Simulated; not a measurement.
Structure from Materials Project entry mp-600 (possibly hypothetical), not relaxed further.

An input for YbAs and the output that it gave: DFT, r2SCAN, all-electron PAW with datasets made for the crystal, scalar-relativistic.

```yaml
crystal:
  lattice:
    - [0.0, 2.985104, 2.985104]
    - [2.985104, 0.0, 2.985104]
    - [2.985104, 2.985104, 0.0]
  atoms:
    - { symbol: Yb, position: [0.5, 0.5, 0.5] }
    - { symbol: As, position: [0.0, 0.0, 0.0] }
kpoints:
  mp_grid: { grid: [11, 11, 11] }
  band_path:
    path:
      - [0.0, 0.0, 0.0]
      - [0.5, 0.0, 0.5]
      - [0.625, 0.25, 0.625]
      - [0.375, 0.375, 0.75]
      - [0.0, 0.0, 0.0]
      - [0.5, 0.5, 0.5]
      - [0.5, 0.25, 0.75]
      - [0.5, 0.0, 0.5]
    npoints: 8
scf:
  occupations: { method: fermi_dirac, width: 0.05 }
hamiltonian:
  xc: r2scan
  pseudopotentials: { kind: all_electron, datasets: crystal }
output:
  forces: true
  stress: true
  eigenvalues: true
  efg: { contact_densities: true }
```

The log:

```
hamiltonian.pseudopotentials.datasets: crystal makes datasets for this crystal and solves the spheres of its atoms anew in each pass: cutoff 300.0 eV, the density's 2100.0 eV; for an error of 0.50 meV an atom under PBE, 1.0 meV for the cell; an energy difference from a run of another recipe may be off by several times the error for the cell, under r2SCAN by more, where some 0.1 meV an atom stays at smaller errors; As in spheres of 1.376 Å, 15 of its electrons in bands; Yb in spheres of 1.376 Å, 24 of its electrons in bands
Yb: output.efg is read without spin–orbit coupling, which moves field gradients at and beside such atoms by some per cent and up to a factor of two; PAW files take it under magnetization.noncollinear and magnetization.spin_orbit
Engine: dft
Pseudopotentials: kind: all_electron
Pseudopotential: Yb, paw, valence charge 24, recommended cutoff 300 eV (normal), Koelling and Harmon's equation, gaussian nucleus
Pseudopotential: As, paw, valence charge 15, recommended cutoff 300 eV (normal), Koelling and Harmon's equation, gaussian nucleus
Functional definition: r2SCAN
  parameter k0 = 0.174
  parameter k1 = 0.065
  parameter a1 = 4.9479
  exchange = r2scan_x(k0 = k0, k1 = k1, a1 = a1)
  correlation = r2scan_c
Crystal: 2 atoms, lattice volume = 53.200 Å³
Basis set: ecut = 300 eV, 609 PW (Γ), exchange–correlation on 96×96×96 points (27 copies of the dense FFT grid, shifted against one another)
Bands: 24, of which v1, the nominal top of the filled ones, is band 20 counted from 1 (19 counted from 0)
Symmetry: 48 space group operations
Space group: Fm-3m (ITA 225), of the structure as read, at distance tolerance 3.8e-5 Å
k-points: 56 of 1331
Non-local potential: Yb, projectors of the file, l = 0: 2, l = 1: 2, l = 2: 1, l = 3: 2
Non-local potential: As, projectors of the file, l = 0: 1, l = 1: 1, l = 2: 3
PAW form: soft (Blöchl's): semilocal exchange-correlation on the pseudo side does not see the compensation charge
PAW one-centre angular grid: Yb, 2702 points (default); XC on its mesh's 1827 points in the sphere
PAW one-centre angular grid: As, 590 points (default); XC on its mesh's 1909 points in the sphere
Initial density: superposition of atomic densities (neutral atoms: chi_scale 0, normalization atom)
Initial wavefunctions: pseudopotential atomic-orbital guess
Functional: x = r2scan, c = r2scan; τ floored in thin density (d = 2e-4 eV/Å³)
iter 1 solved again at ethr=5.29e-2 eV; its pass at ethr=1.00e-1 eV (dr2=2.06e1 eV) is discarded
SCF iter   1: F=—  HF=-444123.734550 eV  |F-HF|=—  |Δ(HF+E_count)|=         —  Δρ=1.63e-1  dr2=2.05e1  dr2_τ=3.37e-2  ethr=5.29e-2  ⟨swp⟩=2.3  Hψ=6750  notcnv=0
preconditioner: auto → Kerker (q_TF=auto, 2.591 Å⁻¹)  [metal: Δε(μ)=0.017 eV  Ē_g=10.177 eV  σ=0.050 eV  W_gap=0.09  n_scr=14 (ndim 8)  ℏωp=26.5 eV  f_vac=0.000  D(μ)=18.36/eV (n_scr^D=458)]
SCF iter   2: F=—  HF=-444131.003623 eV  |F-HF|=—  |Δ(HF+E_count)|=    7.27e0  Δρ=1.13e-1  dr2=6.06e0  dr2_τ=6.45e-2  ethr=5.25e-2  ⟨swp⟩=3.7  Hψ=3573  notcnv=0  defer=13
iter 3 solved again at ethr=1.24e-3 eV; its pass at ethr=1.55e-2 eV (dr2=4.85e-1 eV) is discarded
SCF iter   3: F=—  HF=-444120.925485 eV  |F-HF|=—  |Δ(HF+E_count)|=    1.01e1  Δρ=3.30e-2  dr2=4.91e-1  dr2_τ=3.41e-3  ethr=1.24e-3  ⟨swp⟩=2.6  Hψ=6298  notcnv=0  defer=8
SCF iter   4: F=—  HF=-444138.947945 eV  |F-HF|=—  |Δ(HF+E_count)|=    1.80e1  Δρ=6.44e-1  dr2=2.66e2  dr2_τ=2.80e-1  ethr=1.24e-3  ⟨swp⟩=6.2  Hψ=11479  notcnv=0  recentre
automatic band count: the SCF goes on with 28 bands, as 24 were too few: the levels above may hold too much charge
SCF iter   5: F=—  HF=-444120.685013 eV  |F-HF|=—  |Δ(HF+E_count)|=    1.83e1  Δρ=2.25e-2  dr2=2.21e-1  dr2_τ=2.36e-3  ethr=1.24e-3  ⟨swp⟩=4.1  Hψ=5005  notcnv=0
SCF iter   6: F=—  HF=-444120.929033 eV  |F-HF|=—  |Δ(HF+E_count)|=   2.44e-1  Δρ=4.98e-2  dr2=1.48e0  dr2_τ=1.75e-3  ethr=5.66e-4  ⟨swp⟩=3.1  Hψ=3481  notcnv=0  defer=1
SCF iter   7: F=—  HF=-444120.904596 eV  |F-HF|=—  |Δ(HF+E_count)|=   2.44e-2  Δρ=4.07e-2  dr2=1.05e0  dr2_τ=8.37e-4  ethr=5.66e-4  ⟨swp⟩=2.0  Hψ=3116  notcnv=0
SCF iter   8: F=—  HF=-444120.805265 eV  |F-HF|=—  |Δ(HF+E_count)|=   9.93e-2  Δρ=2.51e-2  dr2=3.98e-1  dr2_τ=6.37e-4  ethr=5.66e-4  ⟨swp⟩=2.0  Hψ=3136  notcnv=0
SCF iter   9: F=—  HF=-444120.800310 eV  |F-HF|=—  |Δ(HF+E_count)|=   4.96e-3  Δρ=2.42e-2  dr2=3.64e-1  dr2_τ=5.36e-4  ethr=5.66e-4  ⟨swp⟩=2.0  Hψ=2912  notcnv=0
SCF iter  10: F=—  HF=-444120.757000 eV  |F-HF|=—  |Δ(HF+E_count)|=   4.33e-2  Δρ=1.17e-2  dr2=7.98e-2  dr2_τ=1.32e-4  ethr=5.66e-4  ⟨swp⟩=2.0  Hψ=3124  notcnv=0
SCF iter  11: F=—  HF=-444120.746211 eV  |F-HF|=—  |Δ(HF+E_count)|=   1.08e-2  Δρ=1.49e-3  dr2=1.04e-3  dr2_τ=9.79e-6  ethr=2.05e-4  ⟨swp⟩=2.1  Hψ=4002  notcnv=0  defer=1
SCF iter  12: F=—  HF=-444120.751013 eV  |F-HF|=—  |Δ(HF+E_count)|=   4.80e-3  Δρ=3.21e-4  dr2=2.69e-5  dr2_τ=1.76e-5  ethr=2.68e-6  ⟨swp⟩=3.0  Hψ=3499  notcnv=0
SCF iter  13: F=—  HF=-444120.751202 eV  |F-HF|=—  |Δ(HF+E_count)|=   1.89e-4  Δρ=5.74e-4  dr2=1.76e-4  dr2_τ=8.69e-7  ethr=6.91e-8  ⟨swp⟩=3.2  Hψ=4512  notcnv=0
SCF iter  14: F=—  HF=-444120.751209 eV  |F-HF|=—  |Δ(HF+E_count)|=   7.12e-6  Δρ=9.23e-5  dr2=2.33e-6  dr2_τ=8.99e-8  ethr=6.91e-8  ⟨swp⟩=3.0  Hψ=3030  notcnv=0
SCF iter  15: F=—  HF=-444120.751212 eV  |F-HF|=—  |Δ(HF+E_count)|=   2.85e-6  Δρ=3.19e-4  dr2=8.28e-5  dr2_τ=6.47e-8  ethr=5.98e-9  ⟨swp⟩=3.2  Hψ=3791  notcnv=0
SCF iter  16: F=—  HF=-444120.751203 eV  |F-HF|=—  |Δ(HF+E_count)|=   8.89e-6  Δρ=9.36e-5  dr2=5.72e-6  dr2_τ=1.51e-8  ethr=5.98e-9  ⟨swp⟩=3.0  Hψ=3750  notcnv=0
SCF iter  17: F=—  HF=-444120.751202 eV  |F-HF|=—  |Δ(HF+E_count)|=   7.07e-7  Δρ=1.62e-5  dr2=1.43e-7  dr2_τ=1.71e-10  ethr=5.98e-9  ⟨swp⟩=2.0  Hψ=2676  notcnv=0
SCF iter  18: F=—  HF=-444120.751202 eV  |F-HF|=—  |Δ(HF+E_count)|=   1.60e-8  Δρ=4.13e-6  dr2=1.15e-8  dr2_τ=6.62e-11  ethr=3.66e-10  ⟨swp⟩=3.0  Hψ=2893  notcnv=0
SCF iter  19: F=—  HF=-444120.751202 eV  |F-HF|=—  |Δ(HF+E_count)|=    0.00e0  Δρ=4.19e-6  dr2=1.13e-8  dr2_τ=3.47e-11  ethr=2.95e-11  ⟨swp⟩=3.0  Hψ=3080  notcnv=0
SCF iter  20: F=-444120.751202 eV  HF=-444120.751202 eV  |F-HF|=1.16e-10  |Δ(HF+E_count)|=   1.28e-9  Δρ=4.82e-7  dr2=1.09e-10  dr2_τ=5.25e-12  ethr=2.89e-11  ⟨swp⟩=2.0  Hψ=2674  notcnv=0
SCF 1 converged in 20 iterations: F = -444120.751202 eV  dr2 = 1.09e-10
  Residual-converged pass: ⟨swp⟩=3.0  Hψ=2716  notcnv=0  max |occ|·‖R‖ = 5.2e-6 eV (tolerance 5.3e-6 eV)  dr2=1.09e-10  dr2_τ=5.12e-12  dr2_onsite=1.66e-9  max |Δocc| = 8.0e-12
  greatest PAW one-centre occupation: 0.997 electrons in one spin orbital (limit 2), on the Yb atom at site 0 (counted from 0), in its partial waves of l = 3
NSCF: frozen V_eff on 57 k-points
SCF converged after 20 iterations
Free energy (F): -444120.751202 eV
Harris-Foulkes:  -444120.751202 eV  (|F-HF|=1.16e-10)
Internal energy: -444120.716761 eV  (E = F + TS)
E sigma→0 (E₀):  -444120.733982 eV
Entropy (-TS):   -0.034441 eV (-17.220 meV/atom)
Past the cutoff: the bands carry plane waves up to 2.50 times it, of which those up to 1.5 times it add -0.001517 eV an atom, each by itself; the spheres take 0.000522 eV an atom off the energy for waves past 2.50 times it
Past the cutoffs: a stress includes 0.0033 GPa for waves and charges beyond them, in addition to the slope of what the spheres take
In the spheres:  the bands' charges fall short by 1.9e-6 e at most (sound up to 1e-3)
Fermi energy:    11.156007 eV
--- Per-component energies (eV) ---
  The terms above E_closure are by the made datasets' own strengths, without shells solved beside the bands.
--- Forces (eV/Å), atoms counted from 1 ---
  atom   1  Yb     0.00000000    -0.00000000     0.00000000
  atom   2  As    -0.00000000     0.00000000    -0.00000000
  max |Σ_I F_I| component: 6.61e-29 eV/Å
--- Stress (GPa, compression-positive) ---
       -5.254516       0.000000       0.000000
        0.000000      -5.254516      -0.000000
        0.000000      -0.000000      -5.254516
  P = ⅓ Tr σ = -5.2545 GPa (-52.545 kbar)
--- PAW observables at the nuclei: V_zz in 10²¹ V/m², potentials from the cell's mean, atoms counted from 1 ---
  atom   1  Yb V_zz =    +0.000000   η = 0.0000   by run symmetry: forbidden
            electrostatic potential = -13558.388382 V   contact ρ = 6413766.565751 e/Å³
  atom   2  As V_zz =    +0.000000   η = 0.0000   by run symmetry: forbidden
            electrostatic potential = -4518.170554 V   contact ρ = 235202.889822 e/Å³
--- Band table (eV; the first three rows and the last of 56) ---
  k-point 0: bands = ["-41.5961", "-23.5283", "-23.5283", "-23.5172", "-23.5172", "-23.5172", "-13.1433", "-13.1433", "-13.1433", "0.5102", "10.5166", "10.5166", "10.5166", "10.8061", "10.8061", "10.8061", "10.8213", "12.4421", "12.4421", "12.4421", "14.5237", "14.5237", "14.5237", "15.1640", "15.3495"]
  k-point 1: bands = ["-41.5959", "-23.5283", "-23.5283", "-23.5172", "-23.5172", "-23.5172", "-13.1520", "-13.1438", "-13.1438", "0.5906", "10.4227", "10.5099", "10.5099", "10.8020", "10.8020", "10.8062", "10.8228", "11.8179", "12.1510", "12.1510", "14.6302", "14.6960", "14.6960", "15.7525", "15.7525"]
  k-point 2: bands = ["-41.5953", "-23.5284", "-23.5284", "-23.5172", "-23.5171", "-23.5171", "-13.1751", "-13.1453", "-13.1453", "0.8175", "9.9130", "10.4849", "10.4849", "10.7917", "10.7917", "10.8066", "10.8262", "11.1014", "11.6126", "11.6126", "14.7182", "15.0940", "15.0940", "16.7289", "16.7289"]
  k-point 55: bands = ["-41.5928", "-23.5284", "-23.5280", "-23.5170", "-23.5168", "-23.5162", "-13.2067", "-13.2035", "-13.1765", "1.6869", "9.1939", "9.3797", "9.8075", "10.7751", "10.7809", "10.7915", "10.7972", "10.8037", "10.8670", "10.8933", "15.2711", "16.1055", "16.2816", "17.9428", "18.0083"]
```

Where the f shell is localised, expect the real compound to differ from this run without U.

Timing: the run behind this (2 atoms in its input) took 50 s of wall time on one thread (processor not recorded). The program was a development build.
